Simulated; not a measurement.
**ZnO with an O vacancy: Gradients around a point defect**

Defect: an O vacancy, cell charge +2, 47 atoms; a supercell of ZnO (wurtzite type, P6_3mc) built from an entry of the Crystallography Open Database (COD), with the ions relaxed around the defect (PBE).

```xyz
47
Lattice="9.7482 0.0000 0.0000 -3.2494 5.6281 0.0000 0.0000 0.0000 10.4076" Properties=species:S:1:pos:R:3 pbc="T T T"
Zn   -0.0047    1.8745   -0.4008
Zn   -0.0133    1.8736    5.2670
Zn   -1.6388    4.6787   -0.0239
Zn   -1.6523    4.6696    5.2555
Zn    3.2627    1.8904   -0.0494
Zn    3.2658    1.8932    5.2318
Zn    1.6522    4.7006   -0.0332
Zn    1.6495    4.7016    5.2299
Zn    6.4894    1.8871   -0.0366
Zn    6.4642    1.8809    5.2341
Zn    4.8780    4.6722   -0.0285
Zn    4.8763    4.6672    5.2413
Zn    1.8660    0.8209    2.7211
Zn    1.6540    0.9262    7.7880
Zn    0.0446    4.0351    2.7166
Zn    0.0114    3.7873    7.7928
Zn    4.8846    0.9793    2.5773
Zn    4.8734    0.9403    7.8130
Zn    3.2616    3.7353    2.6142
Zn    3.2479    3.7506    7.8039
Zn    7.8224    0.7558    2.7320
Zn    8.0828    0.9156    7.7849
Zn    6.4990    3.7519    2.6429
Zn    6.4918    3.7465    7.8137
O    -0.0043    1.8764    7.2500
O    -1.6240    4.6812    1.9797
O    -1.6257    4.6863    7.2084
O     3.2276    1.8870    1.9475
O     3.2516    1.8753    7.1908
O     1.6525    4.6915    1.9628
O     1.6289    4.6965    7.1897
O     6.5190    1.9026    1.9590
O     6.4895    1.8774    7.1931
O     4.9007    4.6813    1.9651
O     4.8741    4.6829    7.1988
O     1.6002    0.9412    4.5953
O     1.6319    0.9303    9.8204
O    -0.0053    3.7333    4.5907
O     0.0063    3.7641    9.8266
O     4.8587    0.9318    4.5469
O     4.8750    0.9395    9.7954
O     3.2511    3.7553    4.5751
O     3.2541    3.7551    9.7840
O     8.1267    0.9442    4.6011
O     8.1131    0.9295    9.8129
O     6.4972    3.7477    4.5963
O     6.5041    3.7542    9.7921
```

Atom numbers follow the list; atoms alike are taken as one site, whose name carries the number of the first.

The vacancy sits at fractional position (0.1111, 0.3333, 0.1910).

Level of theory: DFT, PBE, plane waves and PAW (field gradients read without the response of the frozen cores, which leaves them typically 4 to 6 % off), scalar-relativistic, 420 eV cutoff, Γ-centred 3×4×3 k-points, Fermi–Dirac smearing 0.01 eV, cell charge +2.

V_zz is the principal component of the electric field gradient with the largest magnitude, η = (V_xx − V_yy)/V_zz and C_Q = eQV_zz/h.

Moments used: Q(67Zn) = 122.0 mb; Q(17O) = -25.58 mb.

Q: List the sites by distance from the defect with their parameters.

A: The run is not spin-polarised.

| site | atoms alike | distance (Å) | V_zz (10²¹ V/m²) | η | C_Q (MHz) |
| --- | --- | --- | --- | --- | --- |
| Zn13 | 1 | 2.27 | 17.67 | 0.11 | 52.1 |
| Zn15 | 1 | 2.28 | 17.64 | 0.12 | 52.0 |
| Zn21 | 1 | 2.35 | 18.29 | 0.04 | 53.9 |
| Zn1 | 1 | 2.39 | 17.74 | 0.02 | 52.3 |
| O39 | 1 | 3.19 | 1.71 | 0.22 | -1.05 |
| O37 | 1 | 3.19 | 1.70 | 0.31 | -1.05 |
| O38 | 1 | 3.20 | 1.94 | 0.71 | -1.20 |
| O36 | 1 | 3.20 | 1.95 | 0.69 | -1.20 |
| O45 | 1 | 3.20 | 1.81 | 0.06 | -1.12 |
| O44 | 1 | 3.21 | 1.77 | 0.71 | -1.09 |
| O28 | 1 | 3.23 | 2.07 | 0.87 | -1.28 |
| O32 | 1 | 3.23 | -1.78 | 0.79 | 1.10 |
| O33 | 1 | 6.14 | 0.24 | 0.96 | -0.151 |
| Zn18 | 1 | 6.75 | 0.61 | 0.34 | 1.80 |

The nearest sites are listed, then the nearest (where missing) and the farthest of each element: 14 of 47 sites, with |V_zz| up to 2.91 on the others.

In the pure host the sites of O and Zn aren't cubic and carry a gradient already, which isn't given here, so their values aren't the defect's effect alone.

The defect repeats with the cell of 47 atoms, so it feels its images. O33 and Zn18 lie about as near to a second image as to the first, so V_zz and η there (zeros too) aren't those beside a lone defect. The shape of the repeated cell lowers the symmetry of the defect's site from 3m to 1, so η and the spread among like neighbours partly reflect the cell. A uniform background compensates the cell's charge. With a gap of 0.4 eV on this mesh, small gradients can still move by 0.1 × 10²¹ V/m² or more as the k-mesh gets denser. The cell keeps the host's lattice, and with the defect in it the PBE pressure is 7 GPa (in a charged cell this depends on the convention for the mean potential). Where η is near 1 the sign of V_zz means little.

The relaxation (7 steps) took 6.4 min of wall time (25 min of CPU time) and 4.7 GiB at its peak, on 4 threads of Intel Xeon 6975P-C (Granite Rapids) (x86_64; 8 cores open to the job, memory cap 8.0 GiB, no GPU), a shared host with a load of 0.4 a core.
